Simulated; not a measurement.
CuO:

```
Cu O
1.0
     0.00000    2.11656    2.11656
     2.11656    0.00000    2.11656
     2.11656    2.11656    0.00000
Cu O
1 1
Cartesian
  1.9814 1.9843 0.1219
  2.2518 2.2488 1.9946
```

The cell comes from a database or a generator and needn't be the stable form of this composition.

Base run:

```yaml
Program: an electronic-structure code
Functional: r2SCAN
Potentials_or_basis: built-in PAW
Cutoff: 500 eV
Density_cutoff: 2000 eV
k_mesh: 11 × 11 × 11
Occupations: fermi-dirac, width 0.05 eV
Spin: no spin polarisation
```

Its results: band gap on the k mesh none (metal or under the smearing width); pressure 11.0 GPa; largest force 0.884 eV/Å.

Question: The run is repeated on the same cell with these changes: functional from r2SCAN to BLYP; cutoff from 500 eV to 420 eV; density cutoff from 2000 eV to 1680 eV. What comes out?

Answer: Band gap on the k mesh none (metal or under the smearing width); pressure 26.0 GPa; largest force 0.999 eV/Å.

Caveats: an odd number of electrons without spin polarisation forces a metal; a magnetic or distorted state may lie lower; the run has no spin polarisation; semilocal functionals often make such compounds metallic where correlation or magnetic order opens a gap, which also shifts bond lengths; the PAW data sets come from PBE, with cores solved anew for the run's functional, which leaves a small shift of forces and pressure; the potentials were made for another functional, which shifts forces and pressure (some runs); so large a pressure means that the cell lies far from this level's equilibrium, or that cutoff or potentials fall short (some runs).

Not every run made on this cell is shown here.

Wall time of the runs with 2 atoms in the input: BLYP band structure, 19 s on 2 threads of Arm Neoverse V1; r2SCAN band structure, 29 s on 2 threads of Arm Neoverse V2. Launch command: `dft run input.yaml --threads 2 --pin off --max-ram 5632MiB --backend cpu --events-out ev --progress --plain --runs-dir out`. The times give a sense of scale, and aren't a controlled comparison. The hosts were shared, so the times are rough. The program was a development build.
